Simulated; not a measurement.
A run of the program is set up as follows.

input.yaml

```yaml
crystal:
  lattice:
    - [-1.792694, 1.792694, 5.009222]
    - [1.792694, -1.792694, 5.009222]
    - [1.792694, 1.792694, -5.009222]
  atoms:
    - { symbol: Yb, position: [0.0, 0.0, 0.0], spin: 1.0 }
    - { symbol: Ni, position: [0.25, 0.75, 0.5], spin: 1.0 }
    - { symbol: Ni, position: [0.75, 0.25, 0.5], spin: 1.0 }
    - { symbol: C, position: [0.5, 0.5, 0.0] }
    - { symbol: B, position: [0.646022, 0.646022, 0.0] }
    - { symbol: B, position: [0.353978, 0.353978, 0.0] }
hamiltonian:
  xc: pbesol
  pseudopotentials: { kind: paw }
magnetization:
  spin_polarized: true
kpoints:
  mp_grid: { grid: [10, 10, 10] }
scf:
  occupations: { method: fermi_dirac, width: 0.05 }
output:
  forces: true
  stress: true
  eigenvalues: true
```

Potentials or basis: built-in PAW.

The run is started by

```bash
$ dft run input.yaml --threads 2 --pin off --max-ram 5632MiB --backend cpu --events-out ev --progress --plain --runs-dir out
```

**Question.** Predict the net moment.

**Answer.** 0.00 μB per cell.

**Question.** Predict the absolute moment.

**Answer.** 0.00 μB per cell.

Stress tensor (GPa, compression positive):
```
-8.17  0.00  0.00
 0.00 -8.17  0.00
 0.00  0.00  2.27
```

Caveat: spin-orbit coupling is left out, which moves the levels of the heavy elements; without U or exact exchange the f levels are misplaced, which can close gaps and shift moments and volumes; the PAW data sets come from PBE, with cores solved anew for the run's functional, which leaves a small shift of forces and pressure; the starting moments weren't kept. The state reached can hang on the start; a lower one may exist.
